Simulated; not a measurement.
## YPd$_{2}$Si$_{2}$: enthalpy against pressure

YPd$_{2}$Si$_{2}$, I4/mmm, a = 4.098 Å, c = 9.901 Å. The structure is a COD entry; whether it is the stable form wasn't checked. The program: PBEsol, PAW, 420 eV, Γ-centred 12×12×12 mesh on 5 atoms, Gaussian smearing 0.10 eV; no spin polarisation. Cell and atoms are relaxed at each pressure, and no other structure is tried, so the rows at high pressure may lie past a change of phase. y is the enthalpy over the state at zero pressure; there V0 = 16.628 Å³/atom. The pressures are the targets, met within 0.03 GPa.

```
P (GPa) y (eV/atom)
   -2.0      -0.2091
    0.0       0.0000
    2.0       0.2062
    5.0       0.5104
   10.0       1.0053
   20.0            ?
   40.0       3.7450
```

Fit y = c1 P + c2 P² + c3 P³ to the other rows, say what c1 and c2 mean, and predict the missing value.

Least squares on the rows shown. y = 0.10379 P − 0.00035093 P² + 2.4175×10⁻⁶ P³. Since dH/dP = V, c1 is V0: 0.10379 eV/GPa × 160.2 = 16.627 Å³ against 16.628; c2 = −V0/(2B0) gives B0 = 148 GPa, where a Birch–Murnaghan fit to the volumes of the same runs (not shown) gives 142 GPa: a cubic over this range folds the higher terms into c2. At P = 20.0 the fit asked for gives 1.9548 eV/atom. The run gave 1.9574 eV/atom, so the fit is 0.0026 eV/atom too low, 0.066 % of the span of the series, against an rms of 0.00010 eV/atom on the fitted rows. With a term in P⁴ added, a fit to the same known rows predicts 1.9572 eV/atom, so most of the miss is curvature that the known rows already hold.

The mesh isn't the same in all rows (12×12×12, 14×14×14).

Time and hardware: 7 of the runs behind this (inputs of 5 atoms) took 2 to 3.9 min of wall time each (median 3.7 min), on one thread of Arm Neoverse N1 or Arm Neoverse V2. Of these: PBEsol cell relaxation, 2 min. Launch command: `dft run input.yaml --threads 1 --pin off --max-ram 2560MiB --backend cpu --events-out ev --progress --plain --runs-dir out`. The hosts were shared, so the times are rough. The program was a development build.
